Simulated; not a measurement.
Runs of the program on TiMo. The structure is orthorhombic, space group Cmmm (No. 65). The conventional cell has a = 3.187 Å, b = 4.721 Å, c = 4.251 Å, α = 90.00°, β = 90.00°, γ = 90.00°. Mo (site symmetry mmm) has 4 Ti at 2.66 Å and 4 Mo at 2.85 Å as nearest neighbours. Ti (site symmetry mmm) is surrounded by 4 Mo at 2.66 Å and 4 Ti at 2.85 Å. The cell comes from a database or a generator and needn't be the stable form of this composition.

```tsv
task	level	potentials or basis	spin	k mesh	cutoff (eV)	basis error allowed	mesh quality	pressure (GPa)	V0 of scaled cells (Å³/atom)	B0 (GPa)
equation of state	PBEsol	all-electron LAPW, scalar-relativistic	off	10 × 10 × 6	-	0.001 eV/atom	not flagged	-	15.40	188
band structure	LDA	all-electron LAPW, scalar-relativistic	off	10 × 10 × 6	262	0.001 eV/atom	not flagged	-11.4	-	-
band structure	r2SCAN	all-electron LAPW, scalar-relativistic	off	10 × 10 × 6	263	0.001 eV/atom	not flagged	(b)	-	-
band structure	PBEsol	all-electron LAPW, relativistic spinors	SOC, no magnetisation	8 × 8 × 4	264	0.001 eV/atom	coarse	-6.8	-	-
equation of state	r2SCAN	all-electron LAPW, scalar-relativistic	off	10 × 10 × 6	-	0.001 eV/atom	not flagged	-	15.82	(a)
band structure	PBEsol	all-electron LAPW, scalar-relativistic	off	8 × 8 × 4	262	0.001 eV/atom	coarse	-6.8	-	-
equation of state	PBEsol	all-electron LAPW, scalar-relativistic	off	10 × 10 × 6	-	0.0005 eV/atom	not flagged	-	15.40	188
single point	PBEsol	all-electron LAPW, scalar-relativistic	off	10 × 10 × 6	262	0.001 eV/atom	not flagged	-6.6	-	-
```

Alike in all rows: cell as given; smearing fermi-dirac 0.05 eV.

Problem. Estimate the missing entries.

Solution. (a) 183; (b) -2.0.

Caveats: some runs use coarse meshes; the cell was scaled at fixed shape and fractional positions, which overstates the stiffness of a crystal with free parameters, most of all of layers and chains (some runs); the k mesh is thin for a metal, which can move the energy by tens of meV per atom (some runs).

Not every run made on this cell is shown here.

Wall-clock times with 2 atoms in the input: PBEsol single point, 26 s; LDA band structure, 38 s; r2SCAN band structure, 41 s; PBEsol band structure, 52 s; r2SCAN equation of state, 2.5 min; PBEsol equation of state (2 runs), 2.2 to 3.1 min each; PBEsol band structure with spin-orbit coupling, 8 min. They ran on one thread of various AMD EPYC, Arm Neoverse and Intel Xeon processors. Launch command of the longest: `dft run input.yaml --threads 1 --pin off --max-ram 3072MiB --backend cpu --events-out ev --progress --plain --runs-dir out`. Each time covers all that its run computed. The hosts were shared, so the times are rough. The program was a development build.
